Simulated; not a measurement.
Input and command of a calculation (plane waves; scalar-relativistic PAW potentials unless the input names others):

```yaml
crystal:
  lattice:
    - [4.8629993338, 0.0, 0.0]
    - [-2.4314996669, 4.2114809616, 0.0]
    - [0.0, 0.0, 3.043]
  atoms:
    - { symbol: Zr, position: [0.0, 0.0, 0.0] }
    - { symbol: Co, position: [0.5, 0.0, 0.5] }
    - { symbol: Co, position: [0.5, 0.5, 0.5] }
    - { symbol: Co, position: [0.0, 0.5, 0.5] }
    - { symbol: B, position: [0.3333333333, 0.6666666667, 0.0] }
    - { symbol: B, position: [0.6666666667, 0.3333333333, 0.0] }
basis:
  ecutwfc: 420
kpoints:
  mp_grid: { grid: [9, 9, 12] }
hamiltonian:
  xc: pbe
scf:
  occupations: { method: fermi_dirac, width: 2.0 }
  max_iter: 60
output:
  forces: true
  eigenvalues: true
  stress: true
```

```bash
dft run input.yaml --threads 1 --pin off --max-ram 2560MiB --backend cpu --events-out ev --progress --plain --runs-dir out
```

Abridged log:
```
band count auto-derived: 75 (N_el = 69.0; filled up to band 35; 42 by the electrons, moments and atoms)
Pseudopotentials: kind: paw
Pseudopotential: Zr, paw, valence charge 12, recommended cutoff 420 eV (normal)
Pseudopotential: Co, paw, valence charge 17, recommended cutoff 420 eV (normal)
Pseudopotential: B, paw, valence charge 3, recommended cutoff 420 eV (normal)
Functional definition: PBE
Crystal: 6 atoms, lattice volume = 62.322 Å³
Basis set: ecut = 420 eV, 1193 PW (Γ), exchange–correlation on 72×72×48 points (8 copies of the dense FFT grid, shifted against one another)
Bands: 75, of which v1, the nominal top of the filled ones, is band 35 counted from 1 (34 counted from 0)
Symmetry: 24 space group operations
Space group: P6/mmm (ITA 191), of the structure as read, at distance tolerance 4.0e-5 Å
k-points: 84 of 972
Initial density: superposition of atomic densities (neutral atoms: chi_scale 0, normalization atom), corrected by the library's trained network
Initial wavefunctions: pseudopotential atomic-orbital guess
Functional: x = pbe(κ = 0.804, μ = 0.21951497), c = pbe(β = 0.06672455)
SCF iter   1: F=—  HF=-19905.499229 eV  |F-HF|=—  |Δ(HF+E_count)|=         —  Δρ=1.02e-1  dr2=1.06e1  ethr=1.77e-3  ⟨swp⟩=7.5  Hψ=27478  notcnv=0
SCF iter   2: F=—  HF=-19904.665313 eV  |F-HF|=—  |Δ(HF+E_count)|=   8.34e-1  Δρ=5.83e-2  dr2=4.02e0  ethr=1.77e-3  ⟨swp⟩=1.0  Hψ=7308  notcnv=0
SCF iter   3: F=—  HF=-19904.090966 eV  |F-HF|=—  |Δ(HF+E_count)|=   5.74e-1  Δρ=9.17e-3  dr2=1.12e-1  ethr=1.77e-3  ⟨swp⟩=1.0  Hψ=6300  notcnv=0
SCF iter   4: F=—  HF=-19904.079102 eV  |F-HF|=—  |Δ(HF+E_count)|=   1.19e-2  Δρ=3.91e-3  dr2=6.57e-3  ethr=1.62e-4  ⟨swp⟩=1.0  Hψ=7260  notcnv=0
SCF iter   5: F=—  HF=-19904.078214 eV  |F-HF|=—  |Δ(HF+E_count)|=   8.89e-4  Δρ=7.48e-4  dr2=1.37e-4  ethr=9.52e-6  ⟨swp⟩=1.0  Hψ=6324  notcnv=0
SCF iter   6: F=—  HF=-19904.078276 eV  |F-HF|=—  |Δ(HF+E_count)|=   6.28e-5  Δρ=1.71e-4  dr2=2.44e-5  ethr=1.99e-7  ⟨swp⟩=2.0  Hψ=7847  notcnv=0
SCF iter   7: F=—  HF=-19904.078258 eV  |F-HF|=—  |Δ(HF+E_count)|=   1.81e-5  Δρ=5.25e-5  dr2=1.39e-6  ethr=3.54e-8  ⟨swp⟩=2.8  Hψ=10109  notcnv=0
SCF iter   8: F=—  HF=-19904.078258 eV  |F-HF|=—  |Δ(HF+E_count)|=   3.21e-7  Δρ=1.97e-5  dr2=1.94e-7  ethr=1.45e-10  ⟨swp⟩=6.9  Hψ=25343  notcnv=0
SCF iter   9: F=-19904.078258 eV  HF=-19904.078258 eV  |F-HF|=9.17e-10  |Δ(HF+E_count)|=   3.68e-8  Δρ=3.00e-6  dr2=3.77e-9  ethr=1.45e-10  ⟨swp⟩=3.2  Hψ=14782  notcnv=0
SCF 1 converged in 9 iterations: F = -19904.078258 eV  dr2 = 3.77e-9
SCF converged after 9 iterations
Free energy (F): -19904.078258 eV
Harris-Foulkes:  -19904.078258 eV  (|F-HF|=9.17e-10)
Internal energy: -19856.610297 eV  (E = F + TS)
E sigma→0 (E₀):  -19880.344278 eV
Entropy (-TS):   -47.467961 eV (-7911.327 meV/atom)
Fermi energy:    18.245392 eV
--- Forces (eV/Å), atoms counted from 1 ---
  atom   1  Zr     0.00000000     0.00000000     0.00000000
  atom   2  Co     0.00000000     0.00000000     0.00000000
  atom   3  Co     0.00000000     0.00000000     0.00000000
  atom   4  Co     0.00000000     0.00000000     0.00000000
  atom   5  B      0.00000000     0.00000000     0.00000000
  atom   6  B      0.00000000     0.00000000     0.00000000
--- Stress (GPa, compression-positive) ---
       56.022734       0.000000       0.000000
        0.000000      56.022734       0.000000
        0.000000       0.000000      62.503697
  P = ⅓ Tr σ = 58.1831 GPa (581.831 kbar)
```

Question: What is wrong with this input?

Answer: The fault is a smearing of electronvolts (scf.occupations: {"method": "gaussian", "width": 0.1} → {"method": "fermi_dirac", "width": 2.0}, the first being the value of the sound run). Setting it back cures it. The run converged all the same, with an energy at zero smearing 464 meV/atom below the reference's, pressure 58.18 GPa, largest force 0.000 eV/Å, no gap on the mesh, so convergence alone doesn't show that an input is right. A reference run from the same start on usual settings converged with pressure -0.98 GPa, largest force 0.000 eV/Å, no gap on the mesh.

Run times: of two timed runs behind this (inputs of 6 atoms), the shorter took 17 s of wall time and the longer 26 s, on one thread (processor not recorded). Among them: PBE single point, 17 s. The program was a development build.
